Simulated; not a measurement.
Runs of the program on YbAs. Symmetry: Fm-3m, No. 225, cubic system. Conventional cell: a = 5.698 Å, b = 5.698 Å, c = 5.698 Å, α = 90.00°, β = 90.00°, γ = 90.00°. Yb (site symmetry m-3m) has 6 As at 2.85 Å as nearest neighbours. Around As (site symmetry m-3m) lie 6 Yb at 2.85 Å.

| task | level | spin | cell | k mesh | points for each segment of the path | mesh quality | gap on the mesh (eV) | pressure (GPa) | moment (μB) | relaxed volume (Å³/atom) |
| --- | --- | --- | --- | --- | --- | --- | --- | --- | --- | --- |
| relaxation of cell and atoms | RPBE | collinear, ferromagnetic start | relaxed | 8 × 8 × 8 | - | not flagged | - | 0.0 | 0.00 | 25.45 |
| relaxation of cell and atoms | HSEsol | collinear, ferromagnetic start | relaxed | 4 × 4 × 4 | - | coarse | none | 0.0 | (a) | 24.38 |
| band structure | PBEsol | non-collinear, ferromagnetic start, SOC | as given | 6 × 6 × 6 | 14 | not flagged | none | (b) | 0.00 | - |
| band structure | RPBE | collinear, ferromagnetic start | as given | 8 × 8 × 8 | 14 | not flagged | none | 6.1 | 0.00 | - |
| band structure | revPBE | collinear, ferromagnetic start | as given | 8 × 8 × 8 | 14 | not flagged | none | 5.5 | 0.00 | - |

Alike in all rows: potentials or basis built-in PAW; cutoff (eV) 420; smearing fermi-dirac 0.05 eV.

Question: Estimate the missing entries.

Answer: (a) 0.14; (b) -0.5.

Caveats: some runs use coarse meshes; the PAW data sets come from PBE, with cores solved anew for the run's functional, which leaves a small shift of forces and pressure; spin-orbit coupling is left out, which moves the levels of the heavy elements (some runs); without U or exact exchange the f levels are misplaced, which can close gaps and shift moments and volumes (some runs); the starting moments weren't kept (some runs); the plane-wave basis is chosen anew once the cell has moved, so the energies of steps on either side of that aren't comparable (some runs); the volume moved by +10 % from the deposited cell, more than functionals usually miss (some runs); the magnetic or orbital state may not be the lowest (some runs).

A k mesh can miss the band edges, and rows without SOC leave out spin-orbit coupling on As, Yb.

A gap of «none» marks a metal or a gap under the smearing width.

Wall time of the runs with 2 atoms in the input: RPBE band structure, 7.8 s; revPBE band structure, 7.8 s; RPBE cell relaxation, 16 s; PBEsol band structure with spin-orbit coupling, 70 s; HSEsol cell relaxation, 2.2 min. They ran on 2 threads of Arm Neoverse V1. Launch command: `dft run input.yaml --threads 2 --pin off --max-ram 5632MiB --backend cpu --events-out ev --progress --plain --runs-dir out`. The times give a sense of scale, and aren't a controlled comparison. The hosts were shared, and the program was a development build.
